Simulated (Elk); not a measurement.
## Response of AgI to small distortions

```xyz
2
Lattice="0.0000 3.2821 3.2821 3.2821 0.0000 3.2821 3.2821 3.2821 0.0000" Properties=species:S:1:pos:R:3 pbc="T T T"
Ag    0.0000    0.0000    0.0000
I     1.6410    1.6410    1.6410
```

Atoms are numbered in the order listed.

Structure from Materials Project entry mp-22925 (possibly hypothetical), not relaxed further.

No spin–orbit coupling, which matters for the heavy atoms here.

Theory: Elk 11.2.3 with local patches, DFT, PBE, all-electron APW+lo, Dirac cores, scalar-relativistic bands.

Numerical set-up: a Γ-centred 7×7×7 k mesh, Fermi–Dirac smearing of 0.0136 eV, R·Kmax = 8 on the mean sphere radius, lmax = 10, no spin polarisation; no run of a second program bears this one out, and levels, gaps and moments can depend on Elk's basis and start.

x, y and z are the Cartesian axes of the cell as listed; fractional coordinates follow a strain, and an engineering shear is twice the off-diagonal strain component.

Vzz stands for the principal value of largest size of the field-gradient tensor, whatever its axis.

No spin–orbit coupling: at heavy atoms the gradients can be off by tens of per cent for that reason.

Q: One change gave: Vzz in 10²¹ V/m²: Ag1 0 → -0.61 (η = 0.00), I2 0 → -0.23 (η = 0.00); gap on the k mesh 1.33 → 1.30 eV. Which change was it?
A. z strained by -3 % at fixed volume
B. equal xy, yz and zx engineering shear strains of +3 %
C. equal xy, yz and zx engineering shear strains of -1 %
D. equal xy, yz and zx engineering shear strains of -2 %
E. equal xy, yz and zx engineering shear strains of -3 %
F. atom 2 (I) moved by (0.0577, 0.0577, 0.0577) Å
G. equal xy, yz and zx engineering shear strains of +2 %

A: C. For z strained by -3 % at fixed volume: Vzz in 10²¹ V/m²: Ag1 0 → 0.80 (η = 0.00), I2 0 → -2.76 (η = 0.00); gap on the k mesh 1.33 → 1.28 eV. For atom 2 (I) moved by (0.0577, 0.0577, 0.0577) Å: Vzz in 10²¹ V/m²: Ag1 0 → 2.43 (η = 0.00), I2 0 → -4.80 (η = 0.00); gap on the k mesh 1.33 → 1.31 eV. For equal xy, yz and zx engineering shear strains of -3 %: Vzz in 10²¹ V/m²: Ag1 0 → -1.84 (η = 0.00), I2 0 → -0.64 (η = 0.00); gap on the k mesh 1.33 → 1.27 eV. For equal xy, yz and zx engineering shear strains of +2 %: Vzz in 10²¹ V/m²: Ag1 0 → 1.20 (η = 0.00), I2 0 → 0.54 (η = 0.00); gap on the k mesh 1.33 → 1.30 eV. For equal xy, yz and zx engineering shear strains of -2 %: Vzz in 10²¹ V/m²: Ag1 0 → -1.22 (η = 0.00), I2 0 → -0.45 (η = 0.00); gap on the k mesh 1.33 → 1.28 eV. For equal xy, yz and zx engineering shear strains of +3 %: Vzz in 10²¹ V/m²: Ag1 0 → 1.78 (η = 0.00), I2 0 → 0.85 (η = 0.00); gap on the k mesh 1.33 → 1.29 eV.

Time and hardware: 8 timed runs behind this (inputs of 2 atoms) took 73 s to 3.3 min of wall time each (median 3.2 min), on one thread of Arm Neoverse N1 or Intel Xeon 6975P-C (Granite Rapids), where recorded. Launch command of the longest: `OMP_NUM_THREADS=1 elk`. Some hosts were shared with other jobs, which can slow a run.
